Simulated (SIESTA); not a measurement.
The system is AgAu.

```
Au Ag
1.0
     2.93517    0.00000    0.00000
    -1.46758    2.54193    0.00000
     0.00000    0.00000    4.69691
Au Ag
1 1
Direct
  0.66667 0.33333 0.00000
  0.00000 0.00000 0.50000
```

The cell comes from a database or a generator and needn't be the stable form of this composition.

Base run:

```yaml
Program: SIESTA 5.4.2
Functional: PBEsol
Potentials_or_basis: PseudoDojo 0.4 standard (PBEsol files)
Basis: DZ (energy shift 0.003 Ry; two zetas on semicore shells)
Grid_cutoff: 800 Ry
Energy_shift: 0.003 Ry
k_mesh: 10 × 10 × 6
Occupations: fermi-dirac, width 0.05 eV
Spin: no spin polarisation
```

Its results: band gap on the k mesh none (metal or under the smearing width); pressure -8.0 GPa.

Question: After a change of settings the same cell gave: band gap on the k mesh none (metal or under the smearing width); pressure -4.1 GPa. Which change was it?
A. basis from DZ (energy shift 0.003 Ry; two zetas on semicore shells) to DZP (energy shift 0.003 Ry; two zetas on semicore shells)
B. basis from DZ (energy shift 0.003 Ry; two zetas on semicore shells) to SZ (energy shift 0.003 Ry)
C. basis from DZ (energy shift 0.003 Ry; two zetas on semicore shells) to SZP (energy shift 0.003 Ry)

Answer: A.

Caveats: short orbitals over semicore shells can move pressures by several GPa; spin-orbit coupling is left out, which moves the levels of the heavy elements; the basis of atomic orbitals isn't converged, which shifts pressures, moduli and gaps; the basis has no polarisation orbitals (some runs).

Time and hardware: 6 timed runs behind this (PBEsol band structure; inputs of 2 atoms) took 8.6 to 64 s of wall time each (median 26 s), on one thread of Arm Neoverse V2. Launch command of the longest: `siesta < AgAu.fdf > AgAu.out 2>&1`. The hosts were shared with other jobs, which can slow a run.
